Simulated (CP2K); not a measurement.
V in CP2K: convergence with eps default

Input of the first run (eps default 1.0E-6); the others differ in this setting and in those tied to it:

File v_converge.inp:

```
&GLOBAL
  PROJECT v_converge
  RUN_TYPE ENERGY_FORCE
  PRINT_LEVEL LOW
&END GLOBAL
&FORCE_EVAL
  METHOD QS
  STRESS_TENSOR ANALYTICAL
  &DFT
    BASIS_SET_FILE_NAME BASIS_MOLOPT_UZH
    POTENTIAL_FILE_NAME POTENTIAL_UZH
    UKS T
    MULTIPLICITY 4
    &MGRID
      CUTOFF 450
      REL_CUTOFF 60
      NGRIDS 4
    &END MGRID
    &QS
      METHOD GPW
      EPS_DEFAULT 1.0E-6
    &END QS
    &KPOINTS
      SCHEME MONKHORST-PACK 9 9 10
      GAMMA_CENTERED T
      SYMMETRY T
      SYMMETRY_BACKEND SPGLIB
    &END KPOINTS
    &SCF
      SCF_GUESS ATOMIC
      EPS_SCF 1.0E-6
      MAX_SCF 150
      ADDED_MOS 11 14
      CHOLESKY OFF
      EPS_EIGVAL 1.0E-7
      &DIAGONALIZATION ON
        ALGORITHM STANDARD
      &END DIAGONALIZATION
      &MIXING ON
        METHOD PULAY_MIXING
        ALPHA 0.4
        BETA 1.5
        NBUFFER 6
      &END MIXING
      &SMEAR ON
        METHOD FERMI_DIRAC
        ELECTRONIC_TEMPERATURE [K] 300.557
      &END SMEAR
    &END SCF
    &XC
      &XC_FUNCTIONAL PBE
      &END XC_FUNCTIONAL
    &END XC
    &PRINT
      &KPOINTS ON
      &END KPOINTS
      &MULLIKEN ON
      &END MULLIKEN
      &MO ON
        ENERGIES T
        OCCUPATION_NUMBERS T
        &EACH
          QS_SCF 0
        &END EACH
        ADD_LAST NUMERIC
      &END MO
    &END PRINT
  &END DFT
  &SUBSYS
    &CELL
      A 2.7607415895 0.0000000000 0.0000000000
      B 1.1240034129 2.3394510565 0.0000000000
      C 1.3627505888 0.9572401984 2.0961929508
      PERIODIC XYZ
    &END CELL
    &COORD
      SCALED
      V   0.0063360000 0.0036240000 -0.0049020000
    &END COORD
    &KIND V
      BASIS_SET DZVP-MOLOPT-PBE-GTH-q13
      POTENTIAL GTH-PBE-q13
      MAGNETIZATION 2.0
    &END KIND
    &PRINT
      &ATOMIC_COORDINATES ON
      &END ATOMIC_COORDINATES
      &CELL ON
      &END CELL
      &SYMMETRY ON
      &END SYMMETRY
    &END PRINT
  &END SUBSYS
  &PRINT
    &FORCES ON
    &END FORCES
    &STRESS_TENSOR ON
    &END STRESS_TENSOR
  &END PRINT
&END FORCE_EVAL
```

Potentials or basis: POTENTIAL_UZH V GTH-PBE-q13; DZVP-MOLOPT-PBE-GTH basis.

Command:

```console
$ OMP_NUM_THREADS=1 cp2k.psmp -i v_converge.inp -o v_converge.out
```

The cell isn't the ideal one: cell strained at random at fixed volume.

This isn't the form of V at room conditions, which is bcc.

Hardware: 1 thread of Arm Neoverse V1, with other jobs on the host.

```tsv
eps default	energy less the tightest run, at zero smearing (meV/atom)	pressure (GPa)	SCF cycles	CPU time (s)	peak memory (GiB)
1.0E-6	0.14	4.46	14	96	0.27
1.0E-7	-0.05	4.52	14	120	0.28
1.0E-8	0.00	4.53	14	150	0.29
1.0E-9	0.00	4.53	14	180	0.3
1.0E-10	0.00	4.53	14	210	0.32
1.0E-11	0.00	4.53	14	240	0.34
1.0E-12	0.00	4.53	14	280	0.35
```

Against the tightest run, the energy stays within 1 meV/atom from 1.0E-6 on; the pressure stays within 0.1 GPa from 1.0E-6 on. The tightest run that finished is the yardstick and may itself not be fully converged.

Caveat, for the tightest run too: the basis of atomic orbitals isn't converged, which shifts pressures, moduli and gaps.
